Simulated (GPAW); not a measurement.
# GaAs (F-43m) in GPAW: further runs, part 3 of 3

GPAW 26.7.0. Earlier steps stand in the parts before.

## (6) Band structure, M06-L, spin-orbit coupling, no magnetisation

File run.py:

```python
import numpy as np
from ase.dft.bandgap import bandgap
from ase.io import read, write
from ase.units import GPa
from gpaw import GPAW, PW
from gpaw.spinorbit import soc_eigenstates

atoms = read('POSCAR')

calc = GPAW(mode=PW(600),
            xc='M06-L',
            kpts={'size': (8, 8, 8), 'gamma': True},
            occupations={'name': 'fermi-dirac', 'width': 0.05},
            nbands=11,
            convergence={'density': 1e-05, 'energy': 1e-05},
            maxiter=150,
            txt='gpaw.txt')
atoms.calc = calc
energy = atoms.get_potential_energy()
forces = atoms.get_forces()
stress = atoms.get_stress()
calc.write('gs.gpw')
write('result.traj', atoms)
print(f'Energy: {energy:.6f} eV')
print('Forces (eV/A):')
print(forces.round(4))
print('Stress (GPa):', (stress / GPa).round(3))
print('Fermi level:', round(calc.get_fermi_level(), 4), 'eV')
print(f'Gap: {bandgap(calc)[0]:.4f} eV, direct: {bandgap(calc, direct=True)[0]:.4f} eV')

path = atoms.cell.bandpath('GXWKGLUWLK,UX', npoints=80, eps=1e-4)
bs_calc = calc.fixed_density(kpts=path, symmetry='off', nbands=21,
                             convergence={'bands': 'CBM+6.0', 'eigenstates': 1e-6}, txt='bands.txt')
bs = bs_calc.band_structure()
bs.write('bs.json')
print(f'Gap on the path: {bandgap(bs_calc)[0]:.4f} eV')

soc = soc_eigenstates(bs_calc, theta=54.7, phi=45, ignore_xc_potential=True)
np.savetxt('soc_bands.dat', soc.eigenvalues(), fmt='%.4f')
mesh = soc_eigenstates('gs.gpw', theta=54.7, phi=45, ignore_xc_potential=True)
np.savetxt('soc_mesh.dat', mesh.eigenvalues(), fmt='%.4f')
print('Fermi level with spin-orbit coupling:', round(mesh.fermi_level, 4), 'eV')
```

File POSCAR:

```
GaAs
1.0
    0.0000000000      2.8268500000      2.8268500000
    2.8268500000      0.0000000000      2.8268500000
    2.8268500000      2.8268500000      0.0000000000
As Ga
1 1
Direct
    0.7500000000      0.7500000000      0.7500000000
    0.0000000000      0.0000000000      0.0000000000
```

Potentials or basis: GPAW PAW data sets (gpaw-data 1.2.1), pw.

Run with:

```sh
> OMP_NUM_THREADS=1 python run.py
```

gpaw.txt:

```text
__  _  _
 | _ |_)|_||  |
 |__||  | ||/\| - 26.7.0

Input parameters:
  mode=PW(ecut=600.0),
  convergence={'density': 1e-05, 'energy': 1e-05},
  kpts=MonkhorstPack(size=(8, 8, 8), gamma=True),
  maxiter=150,
  nbands=11,
  occupations=Occupations(name='fermi-dirac', width=0.05),
  xc=XC(name='M06-L')

Diagonalizing LCAO Hamiltonian
Converting LCAO to pw mode

                    As

       Ga

Atoms  # Å, Bohr magnetons
|   | symbol |        x |        y |        z |    initial magnetic moments |
|---|--------|----------|----------|----------|-----------------------------|
| 0 |     As | 4.240275 | 4.240275 | 4.240275 | ( 0.0000,  0.0000,  0.0000) |
| 1 |     Ga | 0.000000 | 0.000000 | 0.000000 | ( 0.0000,  0.0000,  0.0000) |

Unit cell  # Å
| periodic |        x |        y |        z |  lengths |    angles |
|----------|----------|----------|----------|----------|-----------|
|      yes | 0.000000 | 2.826850 | 2.826850 | 3.997770 | 60.000000 |
|      yes | 2.826850 | 0.000000 | 2.826850 | 3.997770 | 60.000000 |
[... 193 lines left out ...]
  Zero:              0.406359
  External:          0.000000
  Xc:              -22.983784
  Entropy:          -0.000000
  Spinorbit:         0.000000
  ----------------------------
  Free energy:     -19.697064
  Extrapolated:    -19.697064

dipole moment: (-10.999653, -10.999653, -10.999653)  # |e|*Ang

Fermi level: 5.600
Eigenvalues  # (at kpt = [0.000, 0.000, 0.000])
| band index |      eig [eV] | occ [0-2] |
|------------|---------------|-----------|
|          0 |        -8.007 |     2.000 |
|          1 |         5.044 |     2.000 |
|          2 |         5.044 |     2.000 |
|          3 |         5.044 |     2.000 |
|          4 |         6.099 |     0.000 |
|          5 |         9.218 |     0.000 |
|          6 |         9.218 |     0.000 |
|          7 |         9.218 |     0.000 |
|          8 |        12.379 |     0.000 |
|          9 |        15.657 |     0.000 |
|         10 |        15.657 |     0.000 |

Gap: 1.055 eV
Transition (v -> c):
  (s=0, k=0, n=3, [0.00, 0.00, 0.00]) -> (s=0, k=0, n=4, [0.00, 0.00, 0.00])
No difference between direct/indirect transitions

Forces  # eV/Ang
|       x |        y |        z |
|---------|----------|----------|
| 0.00000 | -0.00000 |  0.00000 |  # As   0
| 0.00000 |  0.00000 | -0.00000 |  # Ga   1

Stress tensor  # eV/Ang^3
|         x |         y |         z |
|-----------|-----------|-----------|
| -0.026555 |  0.000000 |  0.000000 |
|  0.000000 | -0.026555 | -0.000000 |
|  0.000000 | -0.000000 | -0.026555 |

# Writing to gs.gpw (mode='')
```

bands.txt:

```text
Diagonalizing LCAO Hamiltonian
Converting LCAO to pw mode
convergence criteria:
- Maximum integral of absolute [eigenst]ate change: 1e-06 eV^2 / valence electron
maximum number of iterations: 150

SCF iterations
|iter     | |      energy | eigst |  dens |
|---------|-|-------------|-------|-------|
[... 84 lines left out ...]
         [0.41666667, 0.41666667, 0.66666667],
         [0.40277778, 0.40277778, 0.69444444],
         [0.38888889, 0.38888889, 0.72222222],
         [0.375     , 0.375     , 0.75      ],
         [0.625     , 0.25      , 0.625     ],
         [0.59375   , 0.1875    , 0.59375   ],
         [0.5625    , 0.125     , 0.5625    ],
         [0.53125   , 0.0625    , 0.53125   ],
         [0.5       , 0.        , 0.5       ]])),
  maxiter=150,
  nbands=21,
  occupations=Occupations(name='fermi-dirac', width=0.05),
  symmetry=Symmetry(point_group=False, time_reversal=False),
  xc=XC(name='M06-L')
```

Hardware: 1 thread of Arm Neoverse V1, shared host.

Results:

* Free energy: -19.6971 eV
* Pressure: 4.3 GPa
* Band gap on the k mesh: 0.94 eV, direct
* Band gap along the path: 0.94 eV, direct

Levels at the corners of the path, in eV from the valence-band top:
```csv
point,band 6,band 7,band 8,band 9,band 10,band 11
Γ,0.00,0.00,0.00,0.94,0.94,3.93
X,-2.83,-2.75,-2.75,1.45,1.45,1.75
W,-3.63,-3.49,-3.45,4.59,4.61,4.98
K,-3.98,-2.37,-2.37,2.05,2.05,4.76
Γ,0.00,0.00,0.00,0.94,0.94,3.93
L,-1.36,-1.15,-1.15,1.26,1.26,4.94
U,-3.98,-2.37,-2.37,2.05,2.05,4.76
W,-3.63,-3.49,-3.45,4.59,4.61,4.98
L,-1.36,-1.15,-1.15,1.26,1.26,4.94
K,-3.98,-2.37,-2.37,2.05,2.05,4.76
U,-3.98,-2.37,-2.37,2.05,2.05,4.76
X,-2.83,-2.75,-2.75,1.45,1.45,1.75
```

Caveat: spin-orbit coupling was added after a scalar SCF, so levels and gaps hold it while energy, forces, pressure and moments don't; this program's spin-orbit splittings come out too wide for heavy elements; the PAW data sets were made with another functional, which shifts forces and pressure a little.

## (7) The runs side by side

```tsv
task	level	potentials or basis	spin	k mesh	cutoff (eV)	eigensolver	band path	band points	spin axis theta (degrees)	spin axis phi (degrees)	gap on the mesh (eV)	pressure (GPa)
equation of state	RPBE+D3(BJ)	the program's PAW data sets (release 1.2.1) made for this functional, pw	off	8 × 8 × 8	600	-	-	-	-	-	-	-
equation of state	rSCAN+D3(BJ)	GPAW PAW data sets (gpaw-data 1.2.1), pw	off	8 × 8 × 8	600	-	-	-	-	-	-	-
band structure	BLYP	PAW data sets generated in the run's folder for this functional, pw	SOC, no magnetisation	8 × 8 × 8	600	davidson	GXWKGLUWLK,UX	80	90	45	0.31	7.7
one-shot levels of the hybrid HSE06	PBE	GPAW PAW data sets (gpaw-data 1.2.1), pw	off	5 × 5 × 5	500	-	-	-	-	-	0.58	4.4
band structure	M06-L	GPAW PAW data sets (gpaw-data 1.2.1), pw	SOC, no magnetisation	8 × 8 × 8	600	-	GXWKGLUWLK,UX	80	54.7	45	0.94	4.3
```

Alike in all rows: cell as given; smearing fermi-dirac 0.05 eV.

Caveats: the PAW data sets were made with another functional, which shifts forces and pressure a little (some runs); spin-orbit coupling was added after a scalar SCF, so levels and gaps hold it while energy, forces, pressure and moments don't (some runs); this program's spin-orbit splittings come out too wide for heavy elements (some runs); the cutoff is short for stress and forces, so pressures can be off by a GPa or more (some runs); energy and the plain gap are those of the semilocal run (some runs).

Total energies depend on the potentials used, so only differences within one code and one set of settings carry meaning.

## (8) Comparison with measurements

Step 4. Measured gap of GaAs: 1.418 eV (direct; 300 K; “Evidence of valence band perturbations in GaAsN/GaAs(001): A combined variable-angle spectroscopic ellipsometry and modulated photoreflectance investigation”, 2008, arxiv:0805.2212). This calculation gives 0.31 eV (-1.11 eV). So large a miss can be the level of theory's own, or it may mean another phase, state or a wrong row. 3 values of this kind are on record (1.412 to 1.51 eV); this one was drawn at random among those near their median, those with a stated uncertainty first. The value is that of BLYP, without temperature or zero-point motion. Semilocal functionals fall short of measured gaps as a rule.

Step 5. Against the measured gap of GaAs, 1.418 eV (direct; 300 K; “Evidence of valence band perturbations in GaAsN/GaAs(001): A combined variable-angle spectroscopic ellipsometry and modulated photoreflectance investigation”, 2008, arxiv:0805.2212), the calculated 0.58 eV is off by -0.84 eV. 3 values of this kind are on record (1.412 to 1.51 eV); this one was drawn at random among those near their median, those with a stated uncertainty first. Spin-orbit coupling on As, Ga is left out. The value is that of PBE, without temperature or zero-point motion. Semilocal functionals fall short of measured gaps as a rule.

Step 6. A measured gap of GaAs is 1.418 eV (direct; 300 K; “Evidence of valence band perturbations in GaAsN/GaAs(001): A combined variable-angle spectroscopic ellipsometry and modulated photoreflectance investigation”, 2008, arxiv:0805.2212); the calculated 0.94 eV misses it by -0.48 eV. 3 values of this kind are on record (1.412 to 1.51 eV); this one was drawn at random among those near their median, those with a stated uncertainty first. The value is that of M06-L, without temperature or zero-point motion.
